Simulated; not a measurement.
## SbRu: pressure against volume

A database entry relaxed whole under r2SCAN (Pnma):

```xyz
8
Lattice="5.8792 0.0000 0.0000 0.0000 3.8218 0.0000 0.0000 0.0000 6.5932" Properties=species:S:1:pos:R:3 pbc="T T T"
Sb    1.1752    0.9554    3.8428
Sb    1.7644    2.8663    0.5462
Sb    4.1148    0.9554    6.0470
Sb    4.7040    2.8663    2.7504
Ru    0.0268    0.9554    1.3628
Ru    2.9128    2.8663    4.6594
Ru    2.9664    0.9554    1.9337
Ru    5.8524    2.8663    5.2303
```

The cell was scaled uniformly, its shape held, and the atoms relaxed at each volume with plane-wave PAW DFT (r2SCAN, 500 eV, 6×9×5 Γ-centred mesh, fermi-dirac occupations of width 0.100 eV; no spin, no spin-orbit coupling). One row is withheld.

```json
{"volume (Å³/atom)": "17.407", "energy over the lowest (meV/atom)": "37.2", "pressure (GPa)": "11.59"}
{"volume (Å³/atom)": "17.777", "energy over the lowest (meV/atom)": "15.7", "pressure (GPa)": "7.26"}
{"volume (Å³/atom)": "18.147", "energy over the lowest (meV/atom)": "3.7", "pressure (GPa)": "3.43"}
{"volume (Å³/atom)": "18.518", "energy over the lowest (meV/atom)": "0.0", "pressure (GPa)": "-0.01"}
{"volume (Å³/atom)": "18.888", "energy over the lowest (meV/atom)": "3.7", "pressure (GPa)": "-3.02"}
{"volume (Å³/atom)": "19.258", "energy over the lowest (meV/atom)": "?", "pressure (GPa)": "?"}
{"volume (Å³/atom)": "19.629", "energy over the lowest (meV/atom)": "30.2", "pressure (GPa)": "-8.05"}
```

Question: Fit the pressures of the other rows to the third-order Birch-Murnaghan form.

Answer: With f = [(V₀/V)^(2/3) − 1]/2 and P = 3B₀f(1 + 2f)^(5/2)[1 + 3(B₀′ − 4)f/2], least squares gives V₀ = 18.52 Å³ an atom, B₀ = 160 GPa and B₀′ = 5.1; the rows miss the fit by 0.02 GPa. The slope of the energies differs from these pressures by 0.10 GPa, since they are taken to zero smearing while pressures follow the free energy.

Question: What does the withheld row hold?

Answer: The fit gives -5.69 GPa at 19.258 Å³; the run gave -5.70 GPa and 14.1 meV an atom.

Caveats: the shape of the cell was held, so B₀ is an upper bound where the axes differ in stiffness; 0 K, fixed nuclei; the symmetry was kept, and this need not be the phase that is stable at 0 K; one mesh for all volumes; pressure is positive in compression.

Run times: 8 timed runs behind this (inputs of 8 atoms) took 91 s to 3.7 min of wall time each (median 2.7 min), on 2 threads of Intel Xeon Platinum 8488C (Sapphire Rapids). Launch command: `dft run input.yaml --threads 2 --pin off --max-ram 5632MiB --backend cpu --events-out ev --progress --plain --runs-dir out`. The hosts were shared, and the program was a development build.
